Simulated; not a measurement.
## BaSO₄: input, output and frames of a trajectory

Computed with DFT PBE, scalar-relativistic, plane waves, PAW. The runs took a 420 eV cutoff, a shifted (0.5, 0.5, 0.5 steps) 2×2×2 mesh and Fermi–Dirac smearing (0.02 eV). The mesh is coarse. No spin polarisation.

18 atoms, starting at 1.00 times the perfect crystal's volume (space group F-43m, the cell as given, not relaxed at this level); Langevin thermostat at 200 K (friction 0.02 fs⁻¹), fixed cell; 28 steps of 2 fs. The run is short and not equilibrated.

The run converged.

Command:
```bash
dft run input.yaml --threads 4 --pin off --max-ram 5120MiB --backend cpu --events-out ev --progress --plain --runs-dir out
```

Input:
```yaml
crystal:
  lattice:
    - [0.0, 3.69878, -3.69878]
    - [7.39756, 0.0, 0.0]
    - [-3.69878, -7.39756, -3.69878]
  atoms:
    - { symbol: Ba, position: [0.0, 0.5, 0.0] }
    - { symbol: Ba, position: [0.3333333333, 0.8333333333, 0.6666666667] }
    - { symbol: Ba, position: [0.6666666667, 0.1666666667, 0.3333333333] }
    - { symbol: S, position: [0.3333333333, 0.3333333333, 0.6666666667] }
    - { symbol: S, position: [0.6666666667, 0.6666666667, 0.3333333333] }
    - { symbol: S, position: [0.0, 0.0, 0.0] }
    - { symbol: O, position: [0.2557413333, 0.3721293333, 0.5114826667] }
    - { symbol: O, position: [0.5890746667, 0.7054626667, 0.1781493333] }
    - { symbol: O, position: [0.922408, 0.038796, 0.844816] }
    - { symbol: O, position: [0.077592, 0.19398, 0.155184] }
    - { symbol: O, position: [0.4109253333, 0.5273133333, 0.8218506667] }
    - { symbol: O, position: [0.7442586667, 0.8606466667, 0.4885173333] }
    - { symbol: O, position: [0.8994426667, 0.5502786667, 0.3333333333] }
    - { symbol: O, position: [0.232776, 0.883612, 0.0] }
    - { symbol: O, position: [0.5661093333, 0.2169453333, 0.6666666667] }
    - { symbol: O, position: [0.4338906667, 0.5502786667, 0.3333333333] }
    - { symbol: O, position: [0.767224, 0.883612, 1.0] }
    - { symbol: O, position: [0.1005573333, 0.2169453333, 0.6666666667] }
basis:
  ecutwfc: 420
kpoints:
  mp_grid: { grid: [2, 2, 2], shift: [0.5, 0.5, 0.5] }
hamiltonian:
  xc: pbe
scf:
  occupations: { method: fermi_dirac, width: 0.02 }
  lower_state_search: "off"
  convergence: { dr2_threshold: 1.0e-07 }
output:
  forces: true
  stress: true
md:
  timestep: 2.0
  n_steps: 28
  ensemble: nvt_langevin
  temperature: 200.0
  initial_velocities: maxwell_boltzmann
  seed: 91292
  friction: 0.02
```

Output (its end):
```
...
SCF converged after 7 iterations
Free energy (F): -27372.206854 eV
Harris-Foulkes:  -27372.206854 eV  (|F-HF|=1.62e-8)
Internal energy: -27372.206854 eV  (E = F + TS)
E sigma→0 (E₀):  -27372.206854 eV
Fermi energy:    7.169906 eV
--- Per-component energies (eV) ---
  E_band       = -499.580439
  E_kinetic    = 2975.506085
  E_local      = -7409.509897  (includes V_loc(G=0)·N_el)
  E_nonlocal   = 822.528348
  E_hartree    = 2739.533146
  E_xc         = -1690.484456
  E_vxc        = -1811.877522  (∫ρ·V_xc dr)
  E_paw        = -19377.824384  (= ΣΔE_a)
  E_vpaw       = -555.321470  (= ΣTr[D̂ρ^β])
  E_aug_tail   = 0.029041  (compensation charges beyond the density's cutoff)
  E_ewald      = -5431.984737
  E_smearing   = -0.000000  (= −TS)
  E_closure    = 0.000000  (closes the sum)
  Σ components = -27372.206854   (vs F -27372.206854, Δ=0.00e0)
--- Forces (eV/Å), atoms counted from 1 ---
  atom   1  Ba     0.02047974     0.10204237    -0.06271000
  atom   2  Ba    -0.00362675    -0.02875927     0.00903068
  atom   3  Ba    -0.12726978     0.00685570     0.09731380
  atom   4  S      1.01183357     0.85295678    -0.24047481
  atom   5  S     -0.04621841    -1.46537348    -0.80751542
  atom   6  S     -1.34205985    -0.32668310    -1.06077832
  atom   7  O     -0.39264383    -0.63806727    -0.76423439
  atom   8  O     -0.08607516     0.32672375     0.18137996
  atom   9  O      0.41857589     0.61400442     0.12995519
  atom  10  O      0.14009195     0.38479879     0.48716695
  atom  11  O      0.02029364     0.33224014     0.65075007
  atom  12  O     -0.17700130     0.53731487     0.15489224
  atom  13  O      0.34411024    -0.10450326     0.25662896
  atom  14  O      0.53659742    -0.38941659     0.73198260
  atom  15  O     -0.42884380     0.19339038     0.01635882
  atom  16  O      0.61146354     0.50225299    -0.08225340
  atom  17  O      0.16116994    -0.30790812     0.03144846
  atom  18  O     -0.66092031    -0.59190790     0.27108535
  max |Σ_I F_I| component: 4.33e-5 eV/Å
--- Stress (GPa, compression-positive) ---
        0.172294       0.506029      -0.322847
        0.506032      -0.147110      -0.301017
       -0.322846      -0.301017      -1.223754
  P = ⅓ Tr σ = -0.3995 GPa (-3.995 kbar)
--- MD trajectory: 28 steps, t = 0.0 → 56.0 fs ---
  final state: T = 199.4 K   F+E_penalty+E_count = -27372.20685430 eV   E_kin = 0.464026 eV
```

Frames along the run (Å, eV/Å; dE is the potential energy from the first frame):

```xyz
18
Lattice="0.000 3.699 -3.699 7.398 0.000 0.000 -3.699 -7.398 -3.699" Properties=species:S:1:pos:R:3:forces:R:3 pbc="T T T" time_fs=0.00 dE_eV=0.0000 T_K=189
Ba    3.699    0.000    0.000    0.001    0.000    0.000
Ba    3.699   -3.699   -3.699    0.001    0.000    0.000
Ba    0.000    0.000   -3.699    0.001    0.000    0.000
S     0.000   -3.699   -3.699    0.015    0.000    0.000
S     3.699    0.000   -3.699    0.015    0.000    0.000
S     0.000    0.000    0.000    0.015    0.000    0.000
O     0.861   -2.838   -2.838    0.122    0.123    0.122
O     4.560    0.861   -2.838    0.122    0.123    0.122
O    -2.838   -2.838   -6.537    0.122    0.123    0.122
O     0.861   -0.861   -0.861    0.122   -0.122   -0.123
O     0.861   -4.560   -4.560    0.122   -0.122   -0.123
O     4.560   -0.861   -4.560    0.122   -0.122   -0.122
O     2.838    0.861   -4.560   -0.130    0.141   -0.141
O     6.537    0.861   -0.861   -0.130    0.141   -0.141
O    -0.861   -2.838   -4.560   -0.130    0.141   -0.141
O     2.838   -0.861   -2.838   -0.130   -0.140    0.140
O     2.838   -4.560   -6.537   -0.130   -0.140    0.140
O    -0.861   -4.560   -2.838   -0.130   -0.140    0.140
18
Lattice="0.000 3.699 -3.699 7.398 0.000 0.000 -3.699 -7.398 -3.699" Properties=species:S:1:pos:R:3:forces:R:3 pbc="T T T" time_fs=6.00 dE_eV=0.1533 T_K=144
Ba    3.693    0.001    0.005    0.080   -0.001   -0.034
Ba    3.693   -3.692   -3.699   -0.094   -0.083   -0.058
Ba    0.002    0.000   -3.706    0.040    0.079    0.092
S     0.008   -3.692   -3.690    0.610   -0.945   -1.245
S     3.703   -0.006   -3.700   -0.909    1.413    0.764
S    -0.001    0.002   -0.003   -0.304   -0.235    1.098
O     0.896   -2.825   -2.855   -0.402   -0.067    0.124
O     4.560    0.872   -2.817   -0.396   -0.338   -0.549
O    -2.853   -2.802   -6.552    0.120   -0.225    0.253
O     0.850   -0.833   -0.872    0.707   -0.609   -0.450
O     0.916   -4.598   -4.546   -1.228    1.175    0.802
O     4.561   -0.856   -4.538    0.640   -0.536   -0.730
O     2.810    0.864   -4.573    0.710   -0.588    0.551
O     6.532    0.846   -0.834   -0.933    0.771   -0.884
O    -0.861   -2.814   -4.573    0.596   -0.698    0.571
O     2.841   -0.865   -2.830   -0.025   -0.013   -0.065
O     2.837   -4.588   -6.542    0.477    0.248   -0.072
O    -0.863   -4.584   -2.844    0.311    0.653   -0.167
18
Lattice="0.000 3.699 -3.699 7.398 0.000 0.000 -3.699 -7.398 -3.699" Properties=species:S:1:pos:R:3:forces:R:3 pbc="T T T" time_fs=10.00 dE_eV=0.2400 T_K=125
Ba    3.691    0.002    0.010    0.106    0.033   -0.066
Ba    3.687   -3.687   -3.701   -0.086   -0.120   -0.040
Ba    0.004    0.001   -3.710    0.015    0.088    0.119
S     0.016   -3.686   -3.693    0.493   -1.500   -1.095
S     3.697   -0.002   -3.693   -0.642    1.338    0.480
S    -0.002    0.000    0.000   -0.607    0.044    0.713
O     0.917   -2.820   -2.868   -0.624   -0.100    0.120
O     4.556    0.877   -2.809   -0.549   -0.323   -0.653
O    -2.867   -2.784   -6.561    0.228   -0.332    0.453
O     0.854   -0.816   -0.884    0.682   -0.623   -0.341
O     0.941   -4.611   -4.533   -1.559    1.503    0.833
O     4.571   -0.851   -4.529    0.379   -0.312   -0.564
O     2.792    0.860   -4.575    0.916   -0.713    0.736
O     6.522    0.849   -0.827   -0.864    0.466   -0.722
O    -0.866   -2.806   -4.571    0.834   -0.886    0.644
O     2.843   -0.864   -2.823   -0.080   -0.058   -0.032
O     2.842   -4.606   -6.542    0.653    0.362   -0.159
O    -0.867   -4.597   -2.849    0.704    1.131   -0.426
18
Lattice="0.000 3.699 -3.699 7.398 0.000 0.000 -3.699 -7.398 -3.699" Properties=species:S:1:pos:R:3:forces:R:3 pbc="T T T" time_fs=16.00 dE_eV=0.1907 T_K=155
Ba    3.690    0.002    0.013   -0.002    0.114   -0.090
Ba    3.676   -3.678   -3.704    0.058   -0.082    0.044
Ba    0.008   -0.001   -3.716   -0.015   -0.016    0.087
S     0.038   -3.693   -3.707   -0.770   -0.990   -0.203
S     3.681    0.016   -3.679   -0.127   -0.805   -0.501
S    -0.015   -0.006    0.009    0.099    0.742   -0.753
O     0.925   -2.814   -2.891   -0.425    0.076    0.424
O     4.530    0.878   -2.816   -0.023    0.494    0.025
O    -2.882   -2.768   -6.569    0.128   -0.567    0.483
O     0.863   -0.808   -0.904    0.016   -0.082    0.264
O     0.962   -4.595   -4.502   -0.977    0.741   -0.045
O     4.581   -0.851   -4.527   -0.393    0.458    0.166
O     2.772    0.836   -4.562    0.548   -0.220    0.413
O     6.497    0.864   -0.823   -0.448   -0.332   -0.150
O    -0.863   -2.812   -4.563    0.944   -0.927    0.333
O     2.838   -0.868   -2.809    0.079    0.106   -0.085
O     2.865   -4.626   -6.545    0.228    0.093    0.138
O    -0.869   -4.601   -2.864    1.079    1.197   -0.550
18
Lattice="0.000 3.699 -3.699 7.398 0.000 0.000 -3.699 -7.398 -3.699" Properties=species:S:1:pos:R:3:forces:R:3 pbc="T T T" time_fs=20.00 dE_eV=0.2059 T_K=150
Ba    3.689    0.002    0.012   -0.065    0.162   -0.091
Ba    3.668   -3.675   -3.707    0.121   -0.040    0.077
Ba    0.011   -0.003   -3.718   -0.046   -0.088    0.052
S     0.047   -3.697   -3.717   -1.202   -0.323    0.453
S     3.664    0.028   -3.672    0.486   -2.426   -0.751
S    -0.023   -0.007    0.009    0.682    1.137   -1.209
O     0.922   -2.813   -2.903   -0.211    0.281    0.676
O     4.506    0.881   -2.824    0.412    1.075    0.570
O    -2.892   -2.761   -6.569    0.031   -0.656    0.360
O     0.866   -0.802   -0.914   -0.231    0.169    0.413
O     0.965   -4.577   -4.487   -0.236   -0.085   -0.845
O     4.585   -0.849   -4.528   -0.818    0.853    0.539
O     2.765    0.821   -4.547   -0.106    0.368   -0.174
O     6.475    0.868   -0.817   -0.303   -0.625    0.037
O    -0.848   -2.820   -4.564    0.661   -0.702   -0.052
O     2.832   -0.872   -2.802    0.173    0.227   -0.140
O     2.890   -4.639   -6.548   -0.196   -0.207    0.421
O    -0.857   -4.595   -2.877    0.846    0.880   -0.336
18
Lattice="0.000 3.699 -3.699 7.398 0.000 0.000 -3.699 -7.398 -3.699" Properties=species:S:1:pos:R:3:forces:R:3 pbc="T T T" time_fs=26.00 dE_eV=0.1635 T_K=211
Ba    3.686    0.004    0.013   -0.046    0.083   -0.113
Ba    3.657   -3.670   -3.712   -0.011    0.002    0.074
Ba    0.015   -0.008   -3.725    0.024   -0.043    0.058
S     0.041   -3.698   -3.726    0.611    0.628    0.669
S     3.650    0.026   -3.665    0.312   -2.242   -0.650
S    -0.027    0.009   -0.002    0.388   -0.260   -0.858
O     0.925   -2.810   -2.907   -0.422    0.196    0.578
O     4.464    0.902   -2.827    0.850    1.287    0.842
O    -2.908   -2.762   -6.559    0.142   -0.235    0.166
O     0.864   -0.797   -0.931   -0.431    0.706    0.539
O     0.968   -4.554   -4.487    0.176   -0.657   -1.223
O     4.570   -0.834   -4.524   -0.561    0.601    0.429
O     2.743    0.808   -4.526   -0.460    0.550   -0.600
O     6.435    0.857   -0.817   -0.025   -0.693    0.288
O    -0.814   -2.836   -4.577   -0.278    0.121   -0.797
O     2.831   -0.866   -2.786    0.133   -0.116   -0.017
O     2.932   -4.665   -6.533   -0.067    0.316   -0.017
O    -0.834   -4.562   -2.899   -0.334   -0.243    0.635
18
Lattice="0.000 3.699 -3.699 7.398 0.000 0.000 -3.699 -7.398 -3.699" Properties=species:S:1:pos:R:3:forces:R:3 pbc="T T T" time_fs=30.00 dE_eV=0.1354 T_K=202
Ba    3.685    0.004    0.015    0.017    0.021   -0.098
Ba    3.649   -3.663   -3.715   -0.107   -0.044    0.018
Ba    0.018   -0.011   -3.729    0.048    0.022    0.092
S     0.038   -3.698   -3.723    1.961    0.814   -0.071
S     3.641    0.016   -3.659    0.105   -0.552   -0.154
S    -0.022    0.015   -0.013   -0.189   -0.582   -0.167
O     0.922   -2.808   -2.904   -0.401    0.130    0.604
O     4.442    0.930   -2.821    0.510    0.658    0.400
O    -2.918   -2.762   -6.542    0.126   -0.128   -0.181
O     0.855   -0.786   -0.944   -0.121    0.682    0.358
O     0.967   -4.547   -4.506    0.078   -0.532   -0.824
O     4.552   -0.813   -4.518   -0.015    0.036    0.065
O     2.724    0.805   -4.519   -0.356    0.264   -0.459
O     6.416    0.841   -0.827    0.170   -0.634    0.457
O    -0.786   -2.845   -4.589   -0.891    0.672   -1.136
O     2.830   -0.865   -2.773    0.084   -0.386    0.074
O     2.957   -4.674   -6.524    0.050    0.511   -0.303
O    -0.825   -4.546   -2.911   -1.069   -0.949    1.324
18
Lattice="0.000 3.699 -3.699 7.398 0.000 0.000 -3.699 -7.398 -3.699" Properties=species:S:1:pos:R:3:forces:R:3 pbc="T T T" time_fs=36.00 dE_eV=0.1143 T_K=212
Ba    3.681    0.003    0.013    0.023    0.015   -0.001
Ba    3.638   -3.653   -3.719   -0.035   -0.144   -0.069
Ba    0.022   -0.018   -3.734    0.011    0.107    0.069
S     0.054   -3.684   -3.724    0.826   -0.199   -0.604
S     3.628    0.005   -3.645   -0.066    1.730   -0.249
S    -0.019    0.023   -0.039   -0.495   -0.444    1.618
O     0.907   -2.795   -2.896   -0.026    0.236    0.738
O     4.416    0.979   -2.814   -0.105   -0.384   -0.155
O    -2.926   -2.760   -6.522   -0.148   -0.175   -0.887
O     0.839   -0.764   -0.954    0.690    0.243   -0.420
O     0.958   -4.532   -4.547    0.239   -0.325   -0.133
O     4.534   -0.783   -4.516    0.536   -0.542   -0.108
O     2.698    0.796   -4.520   -0.084   -0.161   -0.025
O     6.395    0.811   -0.838    0.023   -0.150    0.251
O    -0.757   -2.850   -4.625   -0.990    0.879   -0.829
O     2.821   -0.865   -2.765    0.047   -0.706    0.373
O     2.987   -4.670   -6.527   -0.061    0.354   -0.367
O    -0.834   -4.542   -2.914   -0.386   -0.334    0.799
18
Lattice="0.000 3.699 -3.699 7.398 0.000 0.000 -3.699 -7.398 -3.699" Properties=species:S:1:pos:R:3:forces:R:3 pbc="T T T" time_fs=40.00 dE_eV=0.1482 T_K=180
Ba    3.679    0.003    0.010   -0.048    0.052    0.055
Ba    3.631   -3.650   -3.722    0.101   -0.154   -0.090
Ba    0.021   -0.021   -3.736   -0.019    0.121    0.046
S     0.071   -3.670   -3.725   -1.203   -0.964   -1.036
S     3.621    0.007   -3.635   -0.306    1.750   -0.483
S    -0.021    0.029   -0.049    0.048   -0.630    2.096
O     0.891   -2.781   -2.890    0.415    0.443    0.958
O     4.404    0.999   -2.811   -0.273   -0.635   -0.261
O    -2.933   -2.760   -6.516   -0.224   -0.052   -1.148
O     0.836   -0.749   -0.967    0.885    0.190   -0.549
O     0.953   -4.518   -4.574    0.460   -0.276    0.237
O     4.523   -0.771   -4.520    0.561   -0.507    0.064
O     2.675    0.784   -4.519    0.042   -0.216    0.190
O     6.386    0.784   -0.842   -0.426    0.400   -0.084
O    -0.745   -2.840   -4.656   -0.575    0.487   -0.099
O     2.814   -0.875   -2.757    0.324   -0.496    0.277
O     3.010   -4.661   -6.533   -0.363   -0.085   -0.094
O    -0.846   -4.549   -2.905    0.602    0.573   -0.079
18
Lattice="0.000 3.699 -3.699 7.398 0.000 0.000 -3.699 -7.398 -3.699" Properties=species:S:1:pos:R:3:forces:R:3 pbc="T T T" time_fs=46.00 dE_eV=0.1747 T_K=146
Ba    3.679    0.005    0.008   -0.114    0.104    0.056
Ba    3.622   -3.646   -3.726    0.194   -0.097   -0.027
Ba    0.019   -0.026   -3.736   -0.047    0.095    0.037
S     0.083   -3.654   -3.740   -2.119   -1.088   -0.798
S     3.609    0.026   -3.619   -0.483    0.158   -1.533
S    -0.018    0.032   -0.045    0.428   -0.723    0.648
O     0.878   -2.761   -2.874    0.274    0.070    0.447
O     4.390    1.013   -2.814   -0.173   -0.331    0.021
O    -2.946   -2.755   -6.523   -0.004    0.311   -0.949
O     0.853   -0.728   -0.994    0.425    0.588    0.134
O     0.953   -4.505   -4.606    0.488   -0.055    0.590
O     4.518   -0.762   -4.531    0.068    0.125    0.673
O     2.638    0.772   -4.512    0.279   -0.171    0.483
O     6.363    0.752   -0.847   -0.371    0.518   -0.001
O    -0.736   -2.822   -4.693   -0.175    0.112    0.494
O     2.811   -0.900   -2.755    0.773    0.075    0.094
O     3.033   -4.649   -6.539   -0.660   -0.839    0.437
O    -0.852   -4.549   -2.903    1.218    1.147   -0.805
18
Lattice="0.000 3.699 -3.699 7.398 0.000 0.000 -3.699 -7.398 -3.699" Properties=species:S:1:pos:R:3:forces:R:3 pbc="T T T" time_fs=50.00 dE_eV=0.1148 T_K=155
Ba    3.680    0.005    0.007   -0.083    0.110    0.015
Ba    3.618   -3.641   -3.726    0.166   -0.050    0.020
Ba    0.019   -0.027   -3.734   -0.086    0.054    0.055
S     0.079   -3.652   -3.754   -1.474   -0.399   -0.326
S     3.598    0.040   -3.613   -0.317   -0.820   -1.838
S    -0.014    0.028   -0.038   -0.223   -0.496   -0.730
O     0.870   -2.749   -2.864   -0.032   -0.377   -0.117
O     4.383    1.015   -2.818   -0.075    0.042    0.228
O    -2.955   -2.745   -6.542    0.217    0.525   -0.524
O     0.870   -0.712   -1.008    0.080    0.727    0.593
O     0.962   -4.496   -4.621    0.297    0.087    0.701
O     4.517   -0.760   -4.526   -0.180    0.450    0.717
O     2.614    0.770   -4.500    0.349   -0.123    0.499
O     6.341    0.741   -0.855    0.240    0.051    0.498
O    -0.736   -2.809   -4.702   -0.140   -0.007    0.448
O     2.823   -0.914   -2.754    0.758    0.284    0.104
O     3.033   -4.653   -6.538   -0.481   -0.900    0.468
O    -0.845   -4.533   -2.911    0.985    0.843   -0.810
18
Lattice="0.000 3.699 -3.699 7.398 0.000 0.000 -3.699 -7.398 -3.699" Properties=species:S:1:pos:R:3:forces:R:3 pbc="T T T" time_fs=56.00 dE_eV=0.0236 T_K=199
Ba    3.680   -0.002    0.009    0.020    0.102   -0.063
Ba    3.616   -3.634   -3.726   -0.004   -0.029    0.009
Ba    0.020   -0.028   -3.728   -0.127    0.007    0.097
S     0.056   -3.650   -3.773    1.012    0.853   -0.240
S     3.579    0.052   -3.625   -0.046   -1.465   -0.808
S    -0.009    0.023   -0.038   -1.342   -0.327   -1.061
O     0.860   -2.749   -2.852   -0.393   -0.638   -0.764
O     4.360    1.018   -2.818   -0.086    0.327    0.181
O    -2.968   -2.722   -6.576    0.419    0.614    0.130
O     0.893   -0.675   -1.010    0.140    0.385    0.487
O     0.965   -4.490   -4.630    0.020    0.332    0.651
O     4.516   -0.749   -4.508   -0.177    0.537    0.155
O     2.575    0.771   -4.479    0.344   -0.105    0.257
O     6.328    0.743   -0.857    0.537   -0.389    0.732
O    -0.741   -2.795   -4.705   -0.429    0.193    0.016
O     2.849   -0.936   -2.751    0.611    0.502   -0.082
O     3.022   -4.674   -6.542    0.161   -0.308    0.031
O    -0.812   -4.501   -2.941   -0.661   -0.592    0.271
```

Wall times with 18 atoms in the input: PBE single point, 5.7 s; PBE dynamics run, 84 s. They ran on 4 threads (processor not recorded). Each time covers all that its run computed. The program was a development build.
